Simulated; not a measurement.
Method: DFT PBE, scalar-relativistic, plane waves, PAW.

Cutoff 420 eV; k points 9×9×9 on the computed 4-atom cell (Γ-centred); Gaussian smearing, width 0.02 eV; no spin polarisation.

Structure with the computed forces (eV/Å) in the last three columns:

```xyz
4
Lattice="2.1304 1.2137 8.0823 -2.1304 1.2137 8.0823 0.0000 -2.4462 8.0852" Properties=species:S:1:pos:R:3:forces:R:3 pbc="T T T" pressure_GPa=-1.35
Ba    0.0000    0.3119    5.4310    0.0000   -0.5420    1.2480
Ba    0.0000   -0.3307   18.8188    0.0000    0.5420   -1.2480
N     0.0000   -0.0094   12.1249    0.0000    0.0000    0.0000
Cl    0.0000    0.0000    0.0000    0.0000    0.0000    0.0000
```

Stress tensor (GPa, compression positive):

```
-0.71  0.00  0.00
 0.00 -1.86 -2.09
 0.00 -2.09 -1.47
```

Run time: the PBE single point behind this (4 atoms in its input) took 32 s on one thread (processor not recorded). The program was a development build.
